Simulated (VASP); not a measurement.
# AlP (F-43m) in VASP: a series of runs

One crystal, AlP, is run at these levels: PBEsol; tasks: single point.

Program: VASP 6.6.1. These are calculated values, not measurements. Logs are shortened: lines on timing, memory, paths and dates and some standing lists are left out, and cuts for length are marked.

### 1 The undisturbed crystal

Symmetry: F-43m, No. 216, cubic system. The conventional cell has a = 5.451 Å, b = 5.451 Å, c = 5.451 Å, α = 90.00°, β = 90.00°, γ = 90.00°. Around P (site symmetry -43m) lie 4 Al at 2.36 Å. Around Al (site symmetry -43m) lie 4 P at 2.36 Å.

### 2 Single point, PBEsol (grid = ENCUT=300 dk=0.45 cell=2x2x2 ISMEAR=0 SIGMA=0.05 LREAL=Auto EDIFF=1e-06)

INCAR reads:

```
SYSTEM = AlP
PREC     = Accurate       ! precision mode
ENCUT    = 300            ! plane-wave cutoff, eV
EDIFF    = 1E-6           ! SCF threshold, eV
ISMEAR   = 0              ! smearing method
SIGMA    = 0.05           ! smearing width, eV
LREAL    = Auto         
LASPH    = .TRUE.         ! aspherical terms in the spheres
NELM     = 120            ! most SCF steps
ALGO     = Fast           ! electronic algorithm
ISIF     = 2              ! what is computed and relaxed
LWAVE    = .FALSE.        ! write WAVECAR
LCHARG   = .FALSE.        ! write CHGCAR
GGA      = PS             ! functional
NBANDS   = 40             ! bands
```

KPOINTS reads:

```
regular mesh
0
G
  3 3 3
  0 0 0
```

POSCAR reads:

```
AlP
1.0
    0.0000000000      5.4510000000      5.4510000000
    5.4510000000      0.0000000000      5.4510000000
    5.4510000000      5.4510000000      0.0000000000
P Al
8 8
Direct
    0.3750000000      0.3750000000      0.3750000000
    0.3750000000      0.3750000000      0.8750000000
    0.3750000000      0.8750000000      0.3750000000
    0.3750000000      0.8750000000      0.8750000000
    0.8750000000      0.3750000000      0.3750000000
    0.8750000000      0.3750000000      0.8750000000
    0.8750000000      0.8750000000      0.3750000000
    0.8750000000      0.8750000000      0.8750000000
    0.0000000000      0.0000000000      0.0000000000
    0.0000000000      0.0000000000      0.5000000000
    0.0000000000      0.5000000000      0.0000000000
    0.0000000000      0.5000000000      0.5000000000
    0.5000000000      0.0000000000      0.0000000000
    0.5000000000      0.0000000000      0.5000000000
    0.5000000000      0.5000000000      0.0000000000
    0.5000000000      0.5000000000      0.5000000000
```

Potentials or basis: VASP PAW PBE potentials, release 64 (P, Al).

Command:

```console
$ cat potpaw_PBE.64/P/POTCAR potpaw_PBE.64/Al/POTCAR > POTCAR
$ mpirun -np 1 vasp_std > vasp.out
```

OUTCAR:

```text
SYSTEM = AlP
   PREC = Accurate
   ENCUT = 300
   EDIFF = 1E-6
   ISMEAR = 0
   LREAL = Auto
   LASPH = .TRUE.
   NELM = 120
   ISIF = 2
   GGA = PS

 Found      4 irreducible k-points:

 Following reciprocal coordinates:
            Coordinates               Weight
  0.000000  0.000000  0.000000      1.000000
  0.333333  0.000000  0.000000      8.000000
  0.333333  0.333333  0.000000      6.000000
 -0.333333  0.333333  0.000000     12.000000
   k-points           NKPTS =      4   k-points in BZ     NKDIM =      4   number of bands    NBANDS=     40
   number of dos      NEDOS =    301   number of ions     NIONS =     16
   total plane-waves  NPLWV = 110592
   dimension x,y,z NGX =    48 NGY =   48 NGZ =   48
   dimension x,y,z NGXF=    96 NGYF=   96 NGZF=   96
   ions per type =               8   8
   NGX,Y,Z   is equivalent  to a cutoff of  10.35, 10.35, 10.35 a.u.
   NGXF,Y,Z  is equivalent  to a cutoff of  20.70, 20.70, 20.70 a.u.
 SYSTEM =  AlP
   PREC   = accura    normal or accurate (medium, high low for compatibility)
   ISTART =      0    job   : 0-new  1-cont  2-samecut
   ICHARG =      2    charge: 1-file 2-atom 10-const
   ISPIN  =      1    spin polarized calculation?
   LNONCOLLINEAR =      F non collinear calculations
   LSORBIT =      F    spin-orbit coupling
   LASPH  =      T    aspherical Exc in radial PAW
   ENCUT  =  300.0 eV  22.05 Ry    4.70 a.u.  10.89 10.89 10.89*2*pi/ulx,y,z
   NELM   =    120;   NELMIN=  2; NELMDL= -5     # of ELM steps
   EDIFF  = 0.1E-05   stopping-criterion for ELM
   LREAL  =      T    real-space projection
   EDIFFG = 0.1E-04   stopping-criterion for IOM
   NSW    =      0    number of steps for IOM
   IBRION =     -1    ionic relax: 0-MD 1-quasi-New 2-CG
   NFREE  =      0    steps in history (QN), initial steepest desc. (CG)
   ISIF   =      2    stress and relaxation
   ISYM   =      2    0-nonsym 1-usesym 2-fastsym
   POTIM  = 0.5000    time-step for ionic-motion
   TEBEG  =    0.0;   TEEND  =   0.0 temperature during run
   PSTRESS=    0.0 pullay stress
   NELECT =      64.0000    total number of electrons
   NUPDOWN=      -1.0000    fix difference up-down
   EMIN   =  10.00;   EMAX   =-10.00  energy-range for DOS
   EFERMI =   0.00;   METHOD = LEGACY
   ISMEAR =     0;   SIGMA  =   0.05  broadening in eV -4-tet -1-fermi 0-gaus
   EFERMI_NEDOS =   21; number of points for ismear=-14 and -15
   IALGO  =     68    algorithm
   IMIX   =      4    mixing-type and parameters
     AMIX     =   0.40;   BMIX     =  1.00
     AMIX_MAG =   1.60;   BMIX_MAG =  1.00
  volume/ion in A,a.u.               =      20.25       136.63
  Fermi-wavevector in a.u.,A,eV,Ry     =   0.953488  1.801831 12.369596  0.909140
  Thomas-Fermi vector in A             =   2.082148
   LORBIT       =      0    0 simple, 1 ext, 2 COOP (PROOUT), +10 PAW based schemes
   GGA     = PS    functional components
   LHFCALC =     F    Hartree Fock is set to
   AEXX    =    0.0000 exact exchange contribution
   IVDW    =     0    specifies the selected vdW correction
   LEPSILON=     F    determine dielectric tensor
   LRPA    =     F    only Hartree local field effects (RPA)
 non-spin polarized calculation
 RMM-DIIS sequential band-by-band and
 Gauss-broadening in eV      SIGMA  =   0.05
  energy-cutoff  :      300.00
  volume of cell :      323.94
 maximum number of plane-waves:      3856
 NGX is ok and might be reduce to    48
   NGX = 21   NGY = 21   NGZ = 21

 number of electron      64.0000021 magnetization

 Free energy of the ion-electron system (eV)
  ---------------------------------------------------
  ext. energy  EPLUGINS =         0.00000000
  ---------------------------------------------------
  free energy    TOTEN  =       -87.84579305 eV

  energy without entropy =      -87.84579305  energy(sigma->0) =      -87.84579305

 E-fermi :   4.8098     XC(G=0):  -9.3824

 val. band max:        4.5870185350   @ k =   0.0000   0.0000   0.0000
 cond. band min:       6.0135232476   @ k =   0.0000   0.0000   0.0000
 fundamental gap:      1.4265047125
 Fermi energy:         4.8098130216

 k-point     1 :       0.0000    0.0000    0.0000
  band No.  band energies     occupation
      1      -6.9712      2.00000
      2      -5.2589      2.00000
      3      -5.2589      2.00000
      4      -5.2589      2.00000
      5      -5.2589      2.00000
      6      -4.5843      2.00000
[... 32 lines left out ...]
     39       7.3385      0.00000
     40       7.3386      0.00000

 k-point     2 :       0.3333    0.0000    0.0000
  band No.  band energies     occupation
      1      -6.6638      2.00000
      2      -5.8610      2.00000
      3      -5.1383      2.00000
      4      -5.1383      2.00000
      5      -5.1383      2.00000
      6      -4.8136      2.00000
[... 32 lines left out ...]
     39       7.8188      0.00000
     40       8.1602      0.00000

 k-point     3 :       0.3333    0.3333    0.0000
  band No.  band energies     occupation
      1      -6.5602      2.00000
      2      -5.4649      2.00000
      3      -5.3560      2.00000
      4      -5.3560      2.00000
      5      -5.3560      2.00000
      6      -5.3560      2.00000
[... 32 lines left out ...]
     39       8.2600      0.00000
     40       8.2604      0.00000

 k-point     4 :      -0.3333    0.3333    0.0000
  band No.  band energies     occupation
      1      -6.1827      2.00000
      2      -5.9099      2.00000
      3      -5.9099      2.00000
      4      -5.2242      2.00000
      5      -5.2242      2.00000
      6      -4.7521      2.00000
[... 32 lines left out ...]
     39       8.5415      0.00000
     40       8.9013      0.00000

------------------------ aborting loop because EDIFF is reached ----------------------------------------

  FORCE on cell =-STRESS in cart. coord.  units (eV):
  Direction    XX          YY          ZZ          XY          YZ          ZX
  --------------------------------------------------------------------------------------
  -------------------------------------------------------------------------------------
  Total        1.9080613      1.9080613      1.9080613      0.0000000      0.0000000      0.0000000
  in kB        9.4372260      9.4372260      9.4372260      0.0000000      0.0000000      0.0000000
  external PRESSURE =       9.4372260 kB  Pullay stress =       0.0000000 kB

 VOLUME and BASIS-vectors are now :
 -----------------------------------------------------------------------------
  energy-cutoff  :      300.00
  volume of cell :      323.94
      direct lattice vectors                 reciprocal lattice vectors
     0.000000000  5.451000000  5.451000000    -0.091726289  0.091726289  0.091726289
     5.451000000  0.000000000  5.451000000     0.091726289 -0.091726289  0.091726289
     5.451000000  5.451000000  0.000000000     0.091726289  0.091726289 -0.091726289

 POSITION                                       TOTAL-FORCE (eV/Angst)
 -----------------------------------------------------------------------------------
      4.08825      4.08825      4.08825        -0.000000      0.000000      0.000000
      6.81375      6.81375      4.08825        -0.000000      0.000000      0.000000
      6.81375      4.08825      6.81375        -0.000000      0.000000      0.000000
      9.53925      6.81375      6.81375        -0.000000      0.000000      0.000000
      4.08825      6.81375      6.81375        -0.000000      0.000000      0.000000
      6.81375      9.53925      6.81375        -0.000000      0.000000      0.000000
[... 8 lines left out ...]
      2.72550      2.72550      5.45100         0.000000     -0.000000     -0.000000
      5.45100      5.45100      5.45100         0.000000      0.000000      0.000000
 -----------------------------------------------------------------------------------
    total drift:                                0.000008      0.000008      0.000009

  FREE ENERGIE OF THE ION-ELECTRON SYSTEM (eV)
  ---------------------------------------------------
  free  energy   TOTEN  =       -87.8457930496 eV

  energy  without entropy=      -87.8457930496  energy(sigma->0) =      -87.84579305
```

Wall time 43 s (1 thread of AMD EPYC 9R45 (Zen 5), shared host); peak memory 0.27 GiB.

These settings aren't checked as converged: the numbers below hold their error.

What came out:

- Free energy: -87.8458 eV
- Pressure: 0.9 GPa
- Band gap on the k mesh: 1.43 eV

Caveat: the cutoff is under 1.25 times the usual one of these potentials, so pressure, stress and relaxed cells hold a basis-set (Pulay) error; the PAW data sets were made with another functional, which shifts forces and pressure a little.

### 3 Single point, PBEsol (grid = ENCUT=350 dk=0.45 cell=2x2x2 ISMEAR=0 SIGMA=0.05 LREAL=Auto EDIFF=1e-06)

INCAR, as its differences from that of step 2:

```diff
@@ -2,3 +2,3 @@
 PREC     = Accurate       ! precision mode
-ENCUT    = 300            ! plane-wave cutoff, eV
+ENCUT    = 350            ! plane-wave cutoff, eV
 EDIFF    = 1E-6           ! SCF threshold, eV
```

KPOINTS is that of step 2.

POSCAR is that of step 2.

Potentials or basis: VASP PAW PBE potentials, release 64 (P, Al).

Command:

```console
$ cat potpaw_PBE.64/P/POTCAR potpaw_PBE.64/Al/POTCAR > POTCAR
$ mpirun -np 1 vasp_std > vasp.out
```

It took 38 s on 1 thread of AMD EPYC 9R45 (Zen 5), shared host; peak memory 0.27 GiB.

These settings aren't checked as converged: the numbers below hold their error.

What came out:

```yaml
Free_energy: -87.8699 eV
Pressure: 1.0 GPa
Band_gap_on_the_k_mesh: 1.42 eV
```

Caveat: the PAW data sets were made with another functional, which shifts forces and pressure a little.

### 4 Single point, PBEsol (grid = ENCUT=400 dk=0.45 cell=2x2x2 ISMEAR=0 SIGMA=0.05 LREAL=Auto EDIFF=1e-06)

INCAR, as its differences from that of step 3:

```diff
@@ -2,3 +2,3 @@
 PREC     = Accurate       ! precision mode
-ENCUT    = 350            ! plane-wave cutoff, eV
+ENCUT    = 400            ! plane-wave cutoff, eV
 EDIFF    = 1E-6           ! SCF threshold, eV
```

KPOINTS is that of step 3.

POSCAR is that of step 3.

Command:

```console
$ cat potpaw_PBE.64/P/POTCAR potpaw_PBE.64/Al/POTCAR > POTCAR
$ mpirun -np 1 vasp_std > vasp.out
```

It took 68 s on 1 thread of AMD EPYC 9R45 (Zen 5), shared host; peak memory 0.3 GiB.

These settings aren't checked as converged: the numbers below hold their error.

Results:

```yaml
Free_energy: -87.8858 eV
Pressure: 1.0 GPa
Band_gap_on_the_k_mesh: 1.42 eV
```

Caveat: the PAW data sets were made with another functional, which shifts forces and pressure a little.

### 5 Single point, PBEsol (grid = ENCUT=350 dk=0.35 cell=2x2x2 ISMEAR=0 SIGMA=0.05 LREAL=Auto EDIFF=1e-06)

INCAR, as its differences from that of step 4:

```diff
@@ -2,3 +2,3 @@
 PREC     = Accurate       ! precision mode
-ENCUT    = 400            ! plane-wave cutoff, eV
+ENCUT    = 350            ! plane-wave cutoff, eV
 EDIFF    = 1E-6           ! SCF threshold, eV
```

KPOINTS is that of step 4.

POSCAR is that of step 4.

Potentials or basis: VASP PAW PBE potentials, release 64 (P, Al).

Command:

```console
$ cat potpaw_PBE.64/P/POTCAR potpaw_PBE.64/Al/POTCAR > POTCAR
$ mpirun -np 1 vasp_std > vasp.out
```

OUTCAR:

```text
SYSTEM = AlP
   PREC = Accurate
   ENCUT = 350
   EDIFF = 1E-6
   ISMEAR = 0
   LREAL = Auto
   LASPH = .TRUE.
   NELM = 120
   ISIF = 2
   GGA = PS

 Found      4 irreducible k-points:

 Following reciprocal coordinates:
            Coordinates               Weight
  0.000000  0.000000  0.000000      1.000000
  0.333333  0.000000  0.000000      8.000000
  0.333333  0.333333  0.000000      6.000000
 -0.333333  0.333333  0.000000     12.000000
   k-points           NKPTS =      4   k-points in BZ     NKDIM =      4   number of bands    NBANDS=     40
   number of dos      NEDOS =    301   number of ions     NIONS =     16
   total plane-waves  NPLWV = 110592
   dimension x,y,z NGX =    48 NGY =   48 NGZ =   48
   dimension x,y,z NGXF=    96 NGYF=   96 NGZF=   96
   ions per type =               8   8
   NGX,Y,Z   is equivalent  to a cutoff of  10.35, 10.35, 10.35 a.u.
   NGXF,Y,Z  is equivalent  to a cutoff of  20.70, 20.70, 20.70 a.u.
 SYSTEM =  AlP
   PREC   = accura    normal or accurate (medium, high low for compatibility)
   ISTART =      0    job   : 0-new  1-cont  2-samecut
   ICHARG =      2    charge: 1-file 2-atom 10-const
   ISPIN  =      1    spin polarized calculation?
   LNONCOLLINEAR =      F non collinear calculations
   LSORBIT =      F    spin-orbit coupling
   LASPH  =      T    aspherical Exc in radial PAW
   ENCUT  =  350.0 eV  25.72 Ry    5.07 a.u.  11.76 11.76 11.76*2*pi/ulx,y,z
   NELM   =    120;   NELMIN=  2; NELMDL= -5     # of ELM steps
   EDIFF  = 0.1E-05   stopping-criterion for ELM
   LREAL  =      T    real-space projection
   EDIFFG = 0.1E-04   stopping-criterion for IOM
   NSW    =      0    number of steps for IOM
   IBRION =     -1    ionic relax: 0-MD 1-quasi-New 2-CG
   NFREE  =      0    steps in history (QN), initial steepest desc. (CG)
   ISIF   =      2    stress and relaxation
   ISYM   =      2    0-nonsym 1-usesym 2-fastsym
   POTIM  = 0.5000    time-step for ionic-motion
   TEBEG  =    0.0;   TEEND  =   0.0 temperature during run
   PSTRESS=    0.0 pullay stress
   NELECT =      64.0000    total number of electrons
   NUPDOWN=      -1.0000    fix difference up-down
   EMIN   =  10.00;   EMAX   =-10.00  energy-range for DOS
   EFERMI =   0.00;   METHOD = LEGACY
   ISMEAR =     0;   SIGMA  =   0.05  broadening in eV -4-tet -1-fermi 0-gaus
   EFERMI_NEDOS =   21; number of points for ismear=-14 and -15
   IALGO  =     68    algorithm
   IMIX   =      4    mixing-type and parameters
     AMIX     =   0.40;   BMIX     =  1.00
     AMIX_MAG =   1.60;   BMIX_MAG =  1.00
  volume/ion in A,a.u.               =      20.25       136.63
  Fermi-wavevector in a.u.,A,eV,Ry     =   0.953488  1.801831 12.369596  0.909140
  Thomas-Fermi vector in A             =   2.082148
   LORBIT       =      0    0 simple, 1 ext, 2 COOP (PROOUT), +10 PAW based schemes
   GGA     = PS    functional components
   LHFCALC =     F    Hartree Fock is set to
   AEXX    =    0.0000 exact exchange contribution
   IVDW    =     0    specifies the selected vdW correction
   LEPSILON=     F    determine dielectric tensor
   LRPA    =     F    only Hartree local field effects (RPA)
 non-spin polarized calculation
 RMM-DIIS sequential band-by-band and
 Gauss-broadening in eV      SIGMA  =   0.05
  energy-cutoff  :      350.00
  volume of cell :      323.94
 maximum number of plane-waves:      4909
   NGX = 23   NGY = 23   NGZ = 23

 number of electron      64.0000021 magnetization

 Free energy of the ion-electron system (eV)
  ---------------------------------------------------
  ext. energy  EPLUGINS =         0.00000000
  ---------------------------------------------------
  free energy    TOTEN  =       -87.86993679 eV

  energy without entropy =      -87.86993679  energy(sigma->0) =      -87.86993679

 E-fermi :   4.8086     XC(G=0):  -9.3823

 val. band max:        4.5865889018   @ k =   0.0000   0.0000   0.0000
 cond. band min:       6.0115540824   @ k =   0.0000   0.0000   0.0000
 fundamental gap:      1.4249651805
 Fermi energy:         4.8085847246

 k-point     1 :       0.0000    0.0000    0.0000
  band No.  band energies     occupation
      1      -6.9713      2.00000
      2      -5.2594      2.00000
      3      -5.2594      2.00000
      4      -5.2594      2.00000
      5      -5.2594      2.00000
      6      -4.5848      2.00000
[... 32 lines left out ...]
     39       7.3360      0.00000
[... 128 lines left out ...]
     39       8.5388      0.00000
     40       8.8997      0.00000

------------------------ aborting loop because EDIFF is reached ----------------------------------------

  FORCE on cell =-STRESS in cart. coord.  units (eV):
  Direction    XX          YY          ZZ          XY          YZ          ZX
  --------------------------------------------------------------------------------------
  -------------------------------------------------------------------------------------
  Total        2.0552385      2.0552385      2.0552385     -0.0000000      0.0000000     -0.0000000
  in kB       10.1651613     10.1651613     10.1651613     -0.0000000      0.0000000     -0.0000000
  external PRESSURE =      10.1651613 kB  Pullay stress =       0.0000000 kB

 VOLUME and BASIS-vectors are now :
 -----------------------------------------------------------------------------
  energy-cutoff  :      350.00
  volume of cell :      323.94
      direct lattice vectors                 reciprocal lattice vectors
     0.000000000  5.451000000  5.451000000    -0.091726289  0.091726289  0.091726289
     5.451000000  0.000000000  5.451000000     0.091726289 -0.091726289  0.091726289
     5.451000000  5.451000000  0.000000000     0.091726289  0.091726289 -0.091726289

 POSITION                                       TOTAL-FORCE (eV/Angst)
 -----------------------------------------------------------------------------------
      4.08825      4.08825      4.08825        -0.000000     -0.000000      0.000000
      6.81375      6.81375      4.08825         0.000000     -0.000000      0.000000
      6.81375      4.08825      6.81375        -0.000000     -0.000000      0.000000
      9.53925      6.81375      6.81375        -0.000000     -0.000000      0.000000
      4.08825      6.81375      6.81375        -0.000000     -0.000000      0.000000
      6.81375      9.53925      6.81375        -0.000000     -0.000000      0.000000
[... 8 lines left out ...]
      2.72550      2.72550      5.45100        -0.000000      0.000000     -0.000000
      5.45100      5.45100      5.45100         0.000000      0.000000      0.000000
 -----------------------------------------------------------------------------------
    total drift:                                0.000008      0.000008      0.000009

  FREE ENERGIE OF THE ION-ELECTRON SYSTEM (eV)
  ---------------------------------------------------
  free  energy   TOTEN  =       -87.8699367887 eV

  energy  without entropy=      -87.8699367887  energy(sigma->0) =      -87.86993679
```

stdout:

```text
POSCAR found type information on POSCAR P Al
 POSCAR found :  2 types and      16 ions
 scaLAPACK will be used
 -----------------------------------------------------------------------------
|                                                                             |
|                                                                             |
|     You enforced a specific xc type in the INCAR file but a different       |
|     I HOPE YOU KNOW WHAT YOU ARE DOING!                                     |
|                                                                             |
 -----------------------------------------------------------------------------

 LDA part: xc-table for (Slater+PW92), standard interpolation
 POSCAR, INCAR and KPOINTS ok, starting setup
 FFT: planning ... GRIDC
 FFT: planning ... GRID_SOFT
 FFT: planning ... GRID
 WAVECAR not read
 entering main loop
```

Run time: 39 s. Hardware: 1 thread of AMD EPYC 9R45 (Zen 5), shared host; peak memory 0.27 GiB.

These settings aren't checked as converged: the numbers below hold their error.

What came out:

- Free energy: -87.8699 eV
- Pressure: 1.0 GPa
- Band gap on the k mesh: 1.42 eV

Caveat: the PAW data sets were made with another functional, which shifts forces and pressure a little.
